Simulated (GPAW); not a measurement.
Crystal: Ga.

```
CELL_PARAMETERS angstrom
2.77842 0.00000 0.00000
0.00000 3.28161 0.00000
-1.34343 0.00000 3.99027
ATOMIC_POSITIONS crystal
Ga 0.13460 0.75000 0.77017
Ga 0.86540 0.25000 0.22983
```

This isn't the form of Ga at room conditions, which is orthorhombic.

| Quantity | Value |
| --- | --- |
| Program | GPAW 26.7.0 |
| Task | relaxation of cell and atoms |
| Functional | PBEsol |
| Dispersion | D3 |
| Potentials or basis | PAW data sets generated in the run's folder for this functional |
| Cutoff | 600 eV |
| Basis | pw |
| k mesh | 9 × 7 × 6 |
| Occupations | fermi-dirac, width 0.05 eV |
| Spin | no spin polarisation |

At the start: pressure -1.1 GPa; volume 18.19 Å³/atom.

How do energy, volume and symmetry change on relaxing?

Over 6 steps the energy falls by 2.9 meV/atom and the volume is 17.86 Å³/atom (-1.8 %); space group P2_1/m (No. 11, to 0.05 Å).

The path:
```csv
step,energy change (eV),largest force (eV/Å),pressure (GPa),volume (Å³)
1,0.0000,0.0492,-1.05,36.38
2,-0.0013,0.0378,-0.92,36.29
3,-0.0055,0.0468,0.21,35.61
4,-0.0055,0.0291,0.02,35.72
5,-0.0056,0.0237,0.01,35.72
6,-0.0059,0.0080,0.03,35.72
```

Final structure:
```
Ga
1.0
     2.78683    0.00000    0.00826
     0.00000    3.25572    0.00000
    -1.33558    0.00000    3.93296
Ga
2
Direct
  0.13407 0.75000 0.77005
  0.86593 0.25000 0.22995
```

Caveat: the real-space grid changes only in steps as the cell moves; pairwise dispersion overbinds metals, which lowers pressure and volume.

Cost: the PBEsol+D3 cell relaxation behind this (2 atoms in its input) took 2 min of wall time on one thread of Arm Neoverse V2. The host was shared with other jobs.
